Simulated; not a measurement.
# FeB4: properties at the relaxed cell

One table from this session's results is given with a row withheld; the runs are named, their logs left out.

Method: DFT PBE, scalar-relativistic, plane waves, PAW.

1 further run of the same task is left out (set aside as unsound or not needed).

### The system as given

It takes space group Pnnm (No. 58, orthorhombic). Conventional cell: a = 4.519 Å, b = 5.279 Å, c = 3.006 Å, α = 90.00°, β = 90.00°, γ = 90.00°. Fe (site symmetry 2/m) has 12 B at 2.00 to 2.25 Å as nearest neighbours. B (site symmetry m) is surrounded by 4 B at 1.70 to 1.88 Å and 3 Fe at 2.00 to 2.13 Å. B (site symmetry m) has 5 B at 1.70 to 1.98 Å and 3 Fe at 2.10 to 2.25 Å as nearest neighbours.

Structure file:

```cif
data_structure
_symmetry_space_group_name_H-M 'Pnnm'
_symmetry_Int_Tables_number 58
_cell_length_a 4.5187
_cell_length_b 5.2790
_cell_length_c 3.0055
_cell_angle_alpha 90.000
_cell_angle_beta 90.000
_cell_angle_gamma 90.000
_cell_volume 71.69
loop_
_atom_site_label
_atom_site_type_symbol
_atom_site_symmetry_multiplicity
_atom_site_Wyckoff_symbol
_atom_site_fract_x
_atom_site_fract_y
_atom_site_fract_z
_atom_site_occupancy
Fe1 Fe 2 a 0.00000 0.00000 0.00000 1
B1 B 4 g 0.24906 0.31285 0.00000 1
B2 B 4 g 0.33891 0.12690 0.50000 1
```

This cell was relaxed beforehand with the same method: volume 7.17 Å³/atom, gap on the mesh none (metal).

The first run:

Input file input.yaml:

```yaml
crystal:
  lattice:
    - [4.5187340168, 0.0, 0.0]
    - [0.0, 5.2789548118, 0.0]
    - [0.0, 0.0, 3.0055319415]
  atoms:
    - { symbol: Fe, position: [0.0, 0.0, 0.0] }
    - { symbol: Fe, position: [0.5, 0.5, 0.5] }
    - { symbol: B, position: [0.2490645758, 0.3128547325, 0.0] }
    - { symbol: B, position: [0.7509354242, 0.6871452675, 0.0] }
    - { symbol: B, position: [0.7490645758, 0.1871452675, 0.5] }
    - { symbol: B, position: [0.2509354242, 0.8128547325, 0.5] }
    - { symbol: B, position: [0.3389137812, 0.1269040941, 0.5] }
    - { symbol: B, position: [0.6610862188, 0.8730959059, 0.5] }
    - { symbol: B, position: [0.8389137812, 0.3730959059, 0.0] }
    - { symbol: B, position: [0.1610862188, 0.6269040941, 0.0] }
basis:
  ecutwfc: 420
kpoints:
  mp_grid: { grid: [8, 8, 12] }
hamiltonian:
  xc: pbesol
scf:
  occupations: { method: gaussian, width: 0.1 }
output:
  forces: true
  stress: true
  eigenvalues: true
  write_density: true
  write_potential: true
  elf: true
  volumetric_format: npy
relax:
  adjacent_minimum: "off"
  f_tol: 0.005
  max_steps: 50
  cell: { stress_tol: 0.05 }
```

The run is started by

```bash
$ dft run input.yaml --threads 4 --pin off --max-ram 10240MiB --backend cpu --events-out ev --progress --plain --runs-dir out
```

Among the steps run: The cell under PBEsol; Relaxing with LDA; The cell under PBE+D3(BJ).

One of the session's tables, all rows but one given; the rest of the session is left out.

It belongs to the step «Relaxed cells side by side». 

```
functional  a (Å)  b (Å)  c (Å)  volume (Å³/atom)
       PBE  4.519  5.279  3.006              7.17
    PBEsol  4.464  5.260  2.990              7.02
       LDA  4.431  5.221  2.965              6.86
PBE+D3(BJ)      ?      ?      ?                 ?
```

Q: Estimate the row for PBE+D3(BJ) from the others.

**Answer.** a (Å): 4.474; b (Å): 5.256; c (Å): 2.980; volume (Å³/atom): 7.01. In the column «a (Å)» it lies between PBEsol (4.464) and PBE (4.519).

The final runs have no spin polarisation, so no magnetic state was tried and one may lie lower.

Wall times with 10 atoms in the input, where recorded: PBE cell relaxation, 36 s; PBE+D3(BJ) cell relaxation, 44 s; LDA cell relaxation, 45 s; PBEsol cell relaxation, 49 s. They ran on 4 threads of Intel Xeon Platinum 8375C (Ice Lake). The times give a sense of scale, and aren't a controlled comparison. The hosts were shared with other jobs. The program was a development build.
